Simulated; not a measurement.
input.yaml

```yaml
crystal:
  lattice:
    - [-3.38700336, 3.38700336, 2.70447254]
    - [3.38700336, -3.38700336, 2.70447254]
    - [3.38700336, 3.38700336, -2.70447254]
  atoms:
    - { symbol: Zr, position: [0.1620462022, 0.6620462022, 0.8240924044] }
    - { symbol: Zr, position: [0.6620462022, 0.8379537978, 0.5] }
    - { symbol: Zr, position: [0.8379537978, 0.3379537978, 0.1759075956] }
    - { symbol: Zr, position: [0.3379537978, 0.1620462022, 0.5] }
    - { symbol: Ga, position: [0.75, 0.75, 0.0] }
    - { symbol: Ga, position: [0.25, 0.25, 0.0] }
basis:
  ecutwfc: 420
kpoints:
  mp_grid: { grid: [8, 8, 8] }
hamiltonian:
  xc: pbe
scf:
  occupations: { method: gaussian, width: 0.1 }
output:
  forces: true
  stress: true
  eigenvalues: true
```

Run as
```bash
dft run input.yaml --threads 1 --pin off --max-ram 1331MiB --backend cpu --events-out ev --progress --plain --runs-dir out
```

Computed with DFT PBE, scalar-relativistic, plane waves, PAW.

Part of what the program printed, abridged:

```
Pseudopotentials: kind: paw
Pseudopotential: Zr, paw, valence charge 12, recommended cutoff 420 eV (normal)
Pseudopotential: Ga, paw, valence charge 13, recommended cutoff 420 eV (normal)
Functional definition: PBE
Crystal: 6 atoms, lattice volume = 124.101 Å³
Basis set: ecut = 420 eV, 2421 PW (Γ), exchange–correlation on 80×80×80 points (8 copies of the dense FFT grid, shifted against one another)
Bands: 45, of which v1, the nominal top of the filled ones, is band 37 counted from 1 (36 counted from 0)
Symmetry: 16 space group operations
Space group: I4/mcm (ITA 140), of the structure as read, at distance tolerance 5.0e-5 Å
k-points: 59 of 512
Initial density: superposition of atomic densities (neutral atoms: chi_scale 0, normalization atom), corrected by the library's trained network
Initial wavefunctions: pseudopotential atomic-orbital guess
Functional: x = pbe(κ = 0.804, μ = 0.21951497), c = pbe(β = 0.06672455)
SCF iter   1: F=—  HF=-24304.100262 eV  |F-HF|=—  |Δ(HF+E_count)|=         —  Δρ=3.45e-3  dr2=1.64e-2  ethr=1.77e-3  ⟨swp⟩=5.3  Hψ=10335  notcnv=0
SCF iter   2: F=—  HF=-24304.097992 eV  |F-HF|=—  |Δ(HF+E_count)|=   2.27e-3  Δρ=2.10e-3  dr2=6.41e-3  ethr=2.21e-5  ⟨swp⟩=1.2  Hψ=3137  notcnv=0
SCF iter   3: F=—  HF=-24304.096993 eV  |F-HF|=—  |Δ(HF+E_count)|=   1.00e-3  Δρ=3.00e-4  dr2=1.08e-4  ethr=8.66e-6  ⟨swp⟩=2.0  Hψ=3109  notcnv=0
SCF iter   4: F=—  HF=-24304.096971 eV  |F-HF|=—  |Δ(HF+E_count)|=   2.21e-5  Δρ=8.15e-5  dr2=7.13e-6  ethr=1.46e-7  ⟨swp⟩=2.0  Hψ=4623  notcnv=0
SCF iter   5: F=—  HF=-24304.096972 eV  |F-HF|=—  |Δ(HF+E_count)|=   1.28e-6  Δρ=6.13e-5  dr2=3.18e-6  ethr=9.64e-9  ⟨swp⟩=2.0  Hψ=3845  notcnv=0
SCF iter   6: F=-24304.096969 eV  HF=-24304.096969 eV  |F-HF|=4.72e-8  |Δ(HF+E_count)|=   3.37e-6  Δρ=9.06e-6  dr2=9.30e-8  ethr=1.35e-10  ⟨swp⟩=7.3  Hψ=12225  notcnv=0
SCF 1 converged in 6 iterations: F = -24304.096969 eV  dr2 = 9.30e-8
SCF converged after 6 iterations
Free energy (F): -24304.096969 eV
Harris-Foulkes:  -24304.096969 eV  (|F-HF|=4.72e-8)
Internal energy: -24304.064468 eV  (E = F + TS)
E sigma→0 (E₀):  -24304.080718 eV
Entropy (-TS):   -0.032500 eV (-5.417 meV/atom)
Fermi energy:    12.944917 eV
--- Per-component energies (eV) ---
  E_band       = -385.361562
  E_kinetic    = 1562.309982
  E_local      = -6242.015931  (includes V_loc(G=0)·N_el)
  E_nonlocal   = 1161.616162
  E_hartree    = 2572.807335
  E_xc         = -787.314791
  E_vxc        = -882.861121  (∫ρ·V_xc dr)
  E_paw        = -15785.518263  (= ΣΔE_a)
  E_vpaw       = -1130.029293  (= ΣTr[D̂ρ^β])
  E_aug_tail   = -0.000114  (compensation charges beyond the density's cutoff)
  E_ewald      = -6785.948847
  E_smearing   = -0.032500  (= −TS)
--- Forces (eV/Å), atoms counted from 1 ---
  atom   1  Zr    -0.49109394    -0.49109394     0.00000000
  atom   2  Zr     0.49109394    -0.49109394     0.00000000
  atom   3  Zr     0.49109394     0.49109394     0.00000000
  atom   4  Zr    -0.49109394     0.49109394     0.00000000
  atom   5  Ga     0.00000000     0.00000000     0.00000000
  atom   6  Ga     0.00000000     0.00000000     0.00000000
--- Stress (GPa, compression-positive) ---
       -1.072525       0.000000       0.000000
        0.000000      -1.072525       0.000000
        0.000000       0.000000       1.557255
  P = ⅓ Tr σ = -0.1959 GPa (-1.959 kbar)
--- Band table (eV; the first three rows and the last of 59) ---
  k-point 0: bands = ["-35.4951", "-35.4395", "-35.3847", "-35.3847", "-13.6942", "-13.6506", "-13.6083", "-13.6083", "-13.5865", "-13.5865", "-13.4805", "-13.4247", "-13.3925", "-13.2062", "-13.2062", "-13.1633", "-1.1161", "-0.9745", "-0.9745", "-0.8248", "-0.8030", "-0.7992", "-0.7771", "-0.7519", "-0.7519", "-0.6629", "4.6098", "8.5040", "10.5660", "11.1191", "11.3608", "11.3608", "12.1455", "12.1455", "12.1707", "12.5995", "12.5995", "12.6969", "14.5581", "14.6412", "14.8015", "15.0981", "15.0981", "16.0090", "16.3103"]
  k-point 1: bands = ["-35.4922", "-35.4394", "-35.3876", "-35.3847", "-13.6866", "-13.6659", "-13.6231", "-13.6088", "-13.5853", "-13.5615", "-13.4741", "-13.4319", "-13.3728", "-13.2258", "-13.2066", "-13.1678", "-1.1158", "-0.9756", "-0.9716", "-0.8245", "-0.8022", "-0.8010", "-0.7783", "-0.7520", "-0.7510", "-0.6618", "4.7047", "8.5690", "10.2386", "10.8452", "11.5503", "11.6247", "12.0622", "12.1383", "12.1932", "12.4944", "12.6503", "12.6688", "14.5387", "14.6831", "14.8405", "14.8866", "14.9947", "16.2229", "16.2817"]
  k-point 2: bands = ["-35.4846", "-35.4389", "-35.3958", "-35.3847", "-13.6820", "-13.6619", "-13.6523", "-13.6099", "-13.5784", "-13.5261", "-13.4715", "-13.4400", "-13.3290", "-13.2750", "-13.2080", "-13.1813", "-1.1152", "-0.9780", "-0.9641", "-0.8239", "-0.8054", "-0.8005", "-0.7810", "-0.7522", "-0.7491", "-0.6593", "4.9578", "8.7431", "9.6677", "10.5434", "11.4092", "11.8755", "12.1093", "12.2077", "12.2607", "12.3335", "12.5350", "12.7729", "14.5789", "14.6786", "14.7418", "14.7545", "14.9241", "16.2970", "16.5599"]
  k-point 58: bands = ["-35.4344", "-35.4344", "-35.4228", "-35.4126", "-13.7926", "-13.6872", "-13.6684", "-13.5082", "-13.5082", "-13.5005", "-13.4452", "-13.3844", "-13.3284", "-13.3284", "-13.2397", "-13.2397", "-1.1123", "-0.9595", "-0.9595", "-0.8265", "-0.8190", "-0.7920", "-0.7913", "-0.7480", "-0.7480", "-0.6494", "6.0272", "9.2456", "9.6824", "9.6824", "9.7576", "11.7773", "11.7773", "11.8522", "12.5037", "12.7815", "13.3187", "13.5901", "13.6441", "13.6441", "14.4365", "14.7547", "15.2339", "15.2339", "16.7478"]
```

The calculation finished and met its thresholds.

The PBE single point behind this (6 atoms in its input) took 12 s of wall time on one thread (processor not recorded). The program was a development build.
